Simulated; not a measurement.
## What a change of settings does to a run on AgI

The cell is COD entry 1509387, as deposited and not checked against the literature; nothing was relaxed.

First run: DFT, PBE, all-electron PAW with datasets made for the crystal, scalar-relativistic.

Command: `dft run input.yaml --threads 1 --pin off --max-ram 4096MiB --backend cpu --events-out ev --progress --plain --runs-dir out` The run took 18 s on 1 thread of Intel(R) Xeon(R) 6975P-C (Granite Rapids) (shared host), peak memory 0.65 GiB.

```yaml
crystal:
  lattice:
    - [4.58, 0.0, 0.0]
    - [0.0, 4.58, 0.0]
    - [0.0, 0.0, 6.0]
  atoms:
    - { symbol: Ag, position: [0.0, 0.0, 0.0] }
    - { symbol: Ag, position: [0.5, 0.5, 0.0] }
    - { symbol: I, position: [0.5, 0.0, 0.3] }
    - { symbol: I, position: [0.0, 0.5, 0.7] }
kpoints:
  mp_grid: { grid: [5, 5, 4] }
  band_path:
    path:
      - [0.0, 0.0, 0.0]
      - [0.0, 0.5, 0.0]
      - [0.5, 0.5, 0.0]
      - [0.0, 0.0, 0.0]
      - [0.0, 0.0, 0.5]
      - [0.0, 0.5, 0.5]
      - [0.5, 0.5, 0.5]
      - [0.0, 0.0, 0.5]
      - [0.0, 0.5, 0.0]
    npoints: 8
scf:
  occupations: { method: fermi_dirac, width: 0.01 }
hamiltonian:
  xc: pbe
  pseudopotentials: { kind: all_electron, datasets: crystal }
output:
  forces: true
  stress: true
  eigenvalues: true
  efg: { contact_densities: true }
```

Result: converged; pressure 0.65 GPa; largest force 0.175 eV/Å; gap on the k mesh 1.31 eV (the mesh can miss the band edges); 10 SCF iterations.

No spin–orbit coupling, which matters for the heavy atoms here.

The input is then changed:

```diff
@@ -25,4 +25,6 @@
 scf:
   occupations: { method: fermi_dirac, width: 0.01 }
+  lower_state_search: "off"
+  algorithm: direct_min
 hamiltonian:
   xc: pbe
```

(1) Predict the outcome of the changed run.

Answers

(1) It was refused before any iteration. The program says:
```
Error: hamiltonian.pseudopotentials.datasets: crystal, beside a feature not held to (scf.algorithm: direct_min / scf.convergence.dm_fallback; scf.algorithm: direct_min) — the datasets of this kind: all_electron run are made for its crystal, and no such run has been held to what stands beside, or a reason given rules it out; change each as told or leave it out, or set another kind (and leave the keys of all_electron out)
```
